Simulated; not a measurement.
## YbS: the effect of functional

YbS:

```xyz
2
Lattice="0.0000 2.7806 2.7806 2.7806 0.0000 2.7806 2.7806 2.7806 0.0000" Properties=species:S:1:pos:R:3 pbc="T T T"
Yb    2.7806    2.7806    2.7806
S     0.0000    0.0000    0.0000
```

The cell isn't the ideal one: volume scaled by 0.94.

Alike in all runs:

```yaml
Program: an electronic-structure code
Task: single point
Potentials_or_basis: all-electron LAPW, scalar-relativistic
Cutoff: 240 eV (chosen from the basis error)
Basis_error_allowed: 0.001 eV/atom
k_mesh: 8 × 8 × 8
Occupations: fermi-dirac, width 0.05 eV
Spin: collinear spin, ferromagnetic start
Starting_moments: "[1.0, 0.0] μB"
```

```tsv
functional	pressure (GPa)
LDA	?
PBEsol	-3.2
r2SCAN	-0.1
```

**Question.** What does the run with functional LDA give?

**Answer.** Pressure -5.9 GPa.

Caveats: an open f shell can end in a state above the lowest; the starting moments weren't kept.

Timing: 3 timed runs behind this (inputs of 2 atoms) took 18 to 29 s of wall time each, on 2 threads of Intel Xeon Platinum 8375C (Ice Lake). The hosts were shared, and the program was a development build.
